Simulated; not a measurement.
# Structures of CdAu: which is lowest?

Plane-wave DFT with scalar-relativistic PAW potentials, cutoff 420 eV, Γ-centred meshes chosen by cell and gap, Gaussian smearing with energies taken to zero width. Every cell was relaxed (cell and atoms) in a run of its own, within the symmetry of its start. Functional: PBEsol.

Relaxed structures (starts from databases or built by putting these elements on another compound's sites):
A. Pmma, 4 atoms in the computed cell, a = 4.795 Å, b = 3.051 Å, c = 4.969 Å; sites (symmetry × multiplicity) Cd mm2 × 2, Au mm2 × 2; start: database
B. P2/m, 6 atoms in the computed cell, a = 4.778 Å, b = 3.034 Å, c = 7.936 Å, β = 90.1°; sites (symmetry × multiplicity) Cd 2/m × 1 + m × 2, Au 2/m × 1 + m × 2; start: database
C. Pm-3m, 2 atoms in the computed cell, a = 3.317 Å; sites (symmetry × multiplicity) Cd m-3m × 1, Au m-3m × 1; start: database
D. R-3m, 2 atoms in the computed cell, a = 3.014 Å, c = 13.929 Å; sites (symmetry × multiplicity) Cd -3m × 3, Au -3m × 3; start: built

Q: Rank them by energy. Could pressure change the order?

A:
```tsv
structure	group	E − E(lowest) (meV/atom)	V (Å³/atom)	gap on mesh (eV)
A	Pmma	0.0	18.17	0.00
C	Pm-3m	7.1	18.25	0.00
D	R-3m	83	18.26	0.00
B	P2/m	127	19.17	0.00
```

A is lowest, 7 meV/atom under C. The lowest is also the densest of these, so pressure wouldn't bring one of the others in at first order. Other structures may lie lower than all of these, and vibrations aren't counted.

Spin-orbit coupling is left out, which matters for the bands of heavy elements.

Run times: 4 timed runs behind this (PBEsol cell relaxation; inputs of 2 to 6 atoms) took 20 s to 11 min of wall time each, on one thread of Arm Neoverse V1 (where recorded). Launch command of the longest: `dft run input.yaml --threads 1 --pin off --max-ram 2560MiB --backend cpu --events-out ev --progress --plain --runs-dir out`. Some hosts were shared with other jobs. The program was a development build.
